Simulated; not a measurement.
# Relaxation path: BiS

DFT, LDA, PAW with the program's default frozen-core files, scalar-relativistic; a Γ-centred 8×8×3 k mesh, Fermi–Dirac smearing of 0.05 eV, no spin polarisation. The run relaxes cell and atoms at a target pressure of 0 GPa.

Command: `dft run input.yaml --threads 2 --pin off --max-ram 5120MiB --backend cpu --events-out ev --progress --plain --runs-dir out` It took 110 s on 2 threads of Intel(R) Xeon(R) 6975P-C (Granite Rapids), with other jobs on the host, peak memory 0.59 GiB.

```yaml
crystal:
  lattice:
    - [2.847108, -2.804516, 0.0]
    - [2.847108, 2.804516, 0.0]
    - [-1.658287, 0.0, 10.92523]
  atoms:
    - { symbol: Bi, position: [0.189175, 0.189175, 0.342709] }
    - { symbol: Bi, position: [0.810825, 0.810825, 0.657291] }
    - { symbol: S, position: [0.733609, 0.733609, 0.385595] }
    - { symbol: S, position: [0.266391, 0.266391, 0.614405] }
kpoints:
  mp_grid: { grid: [8, 8, 3] }
scf:
  occupations: { method: fermi_dirac, width: 0.05 }
hamiltonian:
  xc: lda
  pseudopotentials: { kind: paw }
output:
  forces: true
  stress: true
  eigenvalues: true
relax:
  f_tol: 0.005
  max_steps: 50
  cell: {}
```

Each step lists its free energy a cell above the last geometry, the pressure, the cell vectors (Å), and Cartesian positions (Å) with forces (eV/Å).

The first step:

```
step 1  dF = 918.54 meV  P = -2.23 GPa
  cell 2.8471 -2.8045 0.0000  2.8471 2.8045 0.0000  -1.6583 0.0000 10.9252
  Bi 0.5089 0.0000 3.7442   -0.0337 0.0000 0.3914
  Bi 3.5270 0.0000 7.1811   0.0337 0.0000 -0.3914
  S 3.5379 0.0000 4.2127   -0.0025 0.0000 0.0949
  S 0.4980 0.0000 6.7125   0.0025 0.0000 -0.0949
```

Spin–orbit coupling is left out, which matters for the heavy atoms. The PAW files were made under PBE.

**Question.** Where does the relaxation end, and by which steps?

**Answer.** After 26 geometries, with conventional a, b, c = 5.511, 5.516, 7.342 Å, at 25.893 Å³/atom (-40.64 % against the start) in space group C2/m, with a shortest distance of 2.765 Å. The further steps:
```
step 2  dF = 1011.29 meV  P = 3.93 GPa  (not accepted)
  cell 2.7275 -2.7176 0.0016  2.7275 2.7176 0.0016  -1.5826 0.0000 10.8845
  Bi 0.4601 0.0000 3.8902   0.3898 0.0000 -0.9301
  Bi 3.4122 0.0000 6.9974   -0.3898 0.0000 0.9301
  S 3.3052 0.0000 4.2779   -0.2643 0.0000 -0.2569
  S 0.5671 0.0000 6.6097   0.2643 0.0000 0.2569
step 3  dF = 832.72 meV  P = -0.37 GPa
  cell 2.7877 -2.7673 0.0002  2.7877 2.7673 0.0002  -1.6229 0.0000 10.8659
  Bi 0.5149 0.0000 3.7559   0.0945 0.0000 0.0527
  Bi 3.4376 0.0000 7.1104   -0.0945 0.0000 -0.0527
  S 3.4462 0.0000 4.2189   -0.1359 0.0000 0.0056
  S 0.5063 0.0000 6.6475   0.1359 0.0000 -0.0056
step 4  dF = 814.92 meV  P = 0.09 GPa
  cell 2.7504 -2.7561 -0.0034  2.7504 2.7561 -0.0034  -1.6150 0.0000 10.7621
  Bi 0.5617 0.0000 3.6960   0.0034 0.0000 0.0350
  Bi 3.3241 0.0000 7.0593   -0.0034 0.0000 -0.0350
  S 3.3200 0.0000 4.1716   -0.0053 0.0000 -0.0226
  S 0.5659 0.0000 6.5836   0.0053 0.0000 0.0226
step 5  dF = 813.52 meV  P = 0.03 GPa
  cell 2.7637 -2.7577 -0.0036  2.7637 2.7577 -0.0036  -1.6236 0.0000 10.6922
  Bi 0.5652 0.0000 3.6774   0.0023 0.0000 -0.0122
  Bi 3.3387 0.0000 7.0076   -0.0023 0.0000 0.0122
  S 3.3345 0.0000 4.1299   -0.0028 0.0000 0.0095
  S 0.5694 0.0000 6.5551   0.0028 0.0000 -0.0095
step 6  dF = 812.63 meV  P = -0.01 GPa
  cell 2.7617 -2.7612 -0.0042  2.7617 2.7612 -0.0042  -1.6246 0.0000 10.5682
  Bi 0.5659 0.0000 3.6141   -0.0002 0.0000 -0.0036
  Bi 3.3330 0.0000 6.9458   0.0002 0.0000 0.0036
  S 3.3286 0.0000 4.0687   0.0001 0.0000 0.0006
  S 0.5702 0.0000 6.4911   -0.0001 0.0000 -0.0006
step 7  dF = 808.65 meV  P = -0.02 GPa
  cell 2.7587 -2.7696 -0.0065  2.7587 2.7696 -0.0065  -1.6319 0.0000 10.0413
  Bi 0.5691 0.0000 3.3546   -0.0110 0.0000 -0.0176
  Bi 3.3165 0.0000 6.6737   0.0110 0.0000 0.0176
  S 3.3142 0.0000 3.8081   0.0100 0.0000 -0.0287
  S 0.5714 0.0000 6.2201   -0.0100 0.0000 0.0287
step 8  dF = 801.00 meV  P = 0.05 GPa
  cell 2.7591 -2.7739 -0.0083  2.7591 2.7739 -0.0083  -1.6390 0.0000 9.5080
  Bi 0.5667 0.0000 3.0962   -0.0167 0.0000 -0.0604
  Bi 3.3125 0.0000 6.3951   0.0167 0.0000 0.0604
  S 3.3083 0.0000 3.5457   0.0166 0.0000 -0.0582
  S 0.5709 0.0000 5.9457   -0.0166 0.0000 0.0582
step 9  dF = 785.65 meV  P = 0.17 GPa
  cell 2.7608 -2.7752 -0.0100  2.7608 2.7752 -0.0100  -1.6465 0.0000 8.9761
  Bi 0.5594 0.0000 2.8404   -0.0182 0.0000 -0.1373
  Bi 3.3158 0.0000 6.1156   0.0182 0.0000 0.1373
  S 3.3091 0.0000 3.2842   0.0163 0.0000 -0.0836
  S 0.5661 0.0000 5.6719   -0.0163 0.0000 0.0836
step 10  dF = 756.62 meV  P = 0.37 GPa
  cell 2.7611 -2.7752 -0.0118  2.7611 2.7752 -0.0118  -1.6533 0.0000 8.4460
  Bi 0.5467 0.0000 2.5848   -0.0200 0.0000 -0.2651
  Bi 3.3220 0.0000 5.8376   0.0200 0.0000 0.2651
  S 3.3103 0.0000 3.0256   0.0168 0.0000 -0.1129
  S 0.5585 0.0000 5.3969   -0.0168 0.0000 0.1129
step 11  dF = 702.55 meV  P = 0.66 GPa
  cell 2.7583 -2.7743 -0.0141  2.7583 2.7743 -0.0141  -1.6608 0.0000 7.9148
  Bi 0.5266 0.0000 2.3246   -0.0164 0.0000 -0.4318
  Bi 3.3292 0.0000 5.5619   0.0164 0.0000 0.4318
  S 3.3105 0.0000 2.7686   0.0057 0.0000 -0.1733
  S 0.5453 0.0000 5.1180   -0.0057 0.0000 0.1733
step 12  dF = 608.27 meV  P = 1.35 GPa
  cell 2.7530 -2.7725 -0.0193  2.7530 2.7725 -0.0193  -1.6775 0.0000 7.3733
  Bi 0.4969 0.0000 2.0568   -0.0093 0.0000 -0.6054
  Bi 3.3316 0.0000 5.2780   0.0093 0.0000 0.6054
  S 3.3020 0.0000 2.5037   -0.0257 0.0000 -0.2785
  S 0.5266 0.0000 4.8311   0.0257 0.0000 0.2785
step 13  dF = 450.69 meV  P = 2.30 GPa
  cell 2.7624 -2.7751 -0.0289  2.7624 2.7751 -0.0289  -1.7200 0.0000 6.8585
  Bi 0.4566 0.0000 1.8077   -0.0280 0.0000 -0.7886
  Bi 3.3482 0.0000 4.9928   0.0280 0.0000 0.7886
  S 3.2990 0.0000 2.2442   -0.0093 0.0000 -0.4886
  S 0.5058 0.0000 4.5564   0.0093 0.0000 0.4886
step 14  dF = 372.39 meV  P = 4.42 GPa
  cell 2.7796 -2.7925 -0.0363  2.7796 2.7925 -0.0363  -1.7582 0.0000 6.3234
  Bi 0.4084 0.0000 1.5620   0.1631 0.0000 -0.5005
  Bi 3.3926 0.0000 4.6888   -0.1631 0.0000 0.5005
  S 3.3241 0.0000 1.9742   -0.0583 0.0000 -0.8515
  S 0.4769 0.0000 4.2766   0.0583 0.0000 0.8515
step 15  dF = 116.66 meV  P = -0.97 GPa
  cell 2.7960 -2.8155 -0.0370  2.7960 2.8155 -0.0370  -1.7705 0.0000 6.7050
  Bi 0.3617 0.0000 1.5673   0.0420 0.0000 -0.1288
  Bi 3.4597 0.0000 5.0636   -0.0420 0.0000 0.1288
  S 3.3811 0.0000 1.9781   -0.1839 0.0000 -0.1776
  S 0.4403 0.0000 4.6528   0.1839 0.0000 0.1776
step 16  dF = 78.03 meV  P = 0.04 GPa
  cell 2.7791 -2.7835 -0.0658  2.7791 2.7835 -0.0658  -1.8714 0.0000 6.6556
  Bi 0.3213 0.0000 1.4766   -0.0404 0.0000 0.5191
  Bi 3.3656 0.0000 5.0473   0.0404 0.0000 -0.5191
  S 3.2121 0.0000 1.8355   0.0528 0.0000 -0.1066
  S 0.4748 0.0000 4.6884   -0.0528 0.0000 0.1066
step 17  dF = 48.64 meV  P = -0.02 GPa
  cell 2.7955 -2.7499 -0.1204  2.7955 2.7499 -0.1204  -2.0903 0.0000 7.0073
  Bi 0.1780 0.0000 1.5380   0.1856 0.0000 0.1323
  Bi 3.3228 0.0000 5.2285   -0.1856 0.0000 -0.1323
  S 3.2009 0.0000 1.7920   -0.1999 0.0000 0.0889
  S 0.2999 0.0000 4.9745   0.1999 0.0000 -0.0889
step 18  dF = 56.50 meV  P = 0.82 GPa  (not accepted)
  cell 2.7332 -2.7327 -0.1200  2.7332 2.7327 -0.1200  -2.0522 0.0000 7.0385
  Bi 0.2347 0.0000 1.5926   -0.1950 0.0000 -0.3109
  Bi 3.1795 0.0000 5.2060   0.1950 0.0000 0.3109
  S 2.9433 0.0000 1.8290   0.0882 0.0000 0.1538
  S 0.4709 0.0000 4.9695   -0.0882 0.0000 -0.1538
step 19  dF = 9.25 meV  P = -0.17 GPa
  cell 2.7675 -2.7583 -0.1505  2.7675 2.7583 -0.1505  -2.1893 0.0000 6.9712
  Bi 0.1476 0.0000 1.5526   0.0536 0.0000 0.0684
  Bi 3.1982 0.0000 5.1177   -0.0536 0.0000 -0.0684
  S 3.0515 0.0000 1.7757   -0.0616 0.0000 0.0371
  S 0.2942 0.0000 4.8946   0.0616 0.0000 -0.0371
step 20  dF = 0.19 meV  P = 0.01 GPa
  cell 2.7498 -2.7588 -0.1825  2.7498 2.7588 -0.1825  -2.3019 0.0000 6.9765
  Bi 0.1161 0.0000 1.5642   -0.0136 0.0000 -0.0055
  Bi 3.0817 0.0000 5.0473   0.0136 0.0000 0.0055
  S 2.9055 0.0000 1.7645   0.0014 0.0000 0.0024
  S 0.2922 0.0000 4.8471   -0.0014 0.0000 -0.0024
step 21  dF = 0.19 meV  P = 0.01 GPa
  cell 2.7497 -2.7587 -0.1826  2.7497 2.7587 -0.1826  -2.3021 0.0000 6.9772
  Bi 0.1161 0.0000 1.5643   -0.0130 0.0000 -0.0048
  Bi 3.0812 0.0000 5.0478   0.0130 0.0000 0.0048
  S 2.9062 0.0000 1.7654   0.0006 0.0000 0.0007
  S 0.2911 0.0000 4.8467   -0.0006 0.0000 -0.0007
step 22  dF = 0.08 meV  P = -0.01 GPa
  cell 2.7502 -2.7580 -0.1811  2.7502 2.7580 -0.1811  -2.2969 0.0000 6.9818
  Bi 0.0964 0.0000 1.5667   0.0075 0.0000 -0.0111
  Bi 3.1071 0.0000 5.0529   -0.0075 0.0000 0.0111
  S 2.8912 0.0000 1.7695   -0.0017 0.0000 0.0031
  S 0.3124 0.0000 4.8500   0.0017 0.0000 -0.0031
step 23  dF = 0.10 meV  P = 0.00 GPa  (not accepted)
  cell 2.7498 -2.7589 -0.1754  2.7498 2.7589 -0.1754  -2.2746 0.0000 6.9705
  Bi 0.1109 0.0000 1.5641   -0.0098 0.0000 0.0012
  Bi 3.1142 0.0000 5.0557   0.0098 0.0000 -0.0012
  S 2.8978 0.0000 1.7743   0.0077 0.0000 -0.0001
  S 0.3272 0.0000 4.8455   -0.0077 0.0000 0.0001
step 24  dF = 0.01 meV  P = 0.01 GPa
  cell 2.7499 -2.7587 -0.1798  2.7499 2.7587 -0.1798  -2.2915 0.0000 6.9754
  Bi 0.1019 0.0000 1.5640   0.0025 0.0000 0.0072
  Bi 3.1063 0.0000 5.0518   -0.0025 0.0000 -0.0072
  S 2.8946 0.0000 1.7697   0.0003 0.0000 -0.0010
  S 0.3137 0.0000 4.8461   -0.0003 0.0000 0.0010
step 25  dF = 0.05 meV  P = 0.00 GPa  (not accepted)
  cell 2.7506 -2.7587 -0.1759  2.7506 2.7587 -0.1759  -2.2769 0.0000 6.9708
  Bi 0.1056 0.0000 1.5638   0.0064 0.0000 0.0077
  Bi 3.1187 0.0000 5.0553   -0.0064 0.0000 -0.0077
  S 2.9075 0.0000 1.7731   -0.0036 0.0000 -0.0012
  S 0.3167 0.0000 4.8459   0.0036 0.0000 0.0012
step 26  dF = 0.00 meV  P = 0.01 GPa
  cell 2.7497 -2.7581 -0.1787  2.7497 2.7581 -0.1787  -2.2874 0.0000 6.9769
  Bi 0.1064 0.0000 1.5648   -0.0016 0.0000 -0.0015
  Bi 3.1056 0.0000 5.0547   0.0016 0.0000 0.0015
  S 2.8993 0.0000 1.7712   0.0008 0.0000 0.0011
  S 0.3128 0.0000 4.8482   -0.0008 0.0000 -0.0011
step 27  dF = 2.83 meV  P = 0.00 GPa  (same geometry on a basis chosen anew; earlier energies don't compare to the last digit)
  cell 2.7497 -2.7581 -0.1787  2.7497 2.7581 -0.1787  -2.2874 0.0000 6.9769
  Bi 0.1064 0.0000 1.5648   -0.0015 0.0000 -0.0016
  Bi 3.1056 0.0000 5.0547   0.0015 0.0000 0.0016
  S 2.8993 0.0000 1.7712   0.0007 0.0000 0.0012
  S 0.3128 0.0000 4.8482   -0.0007 0.0000 -0.0012
```
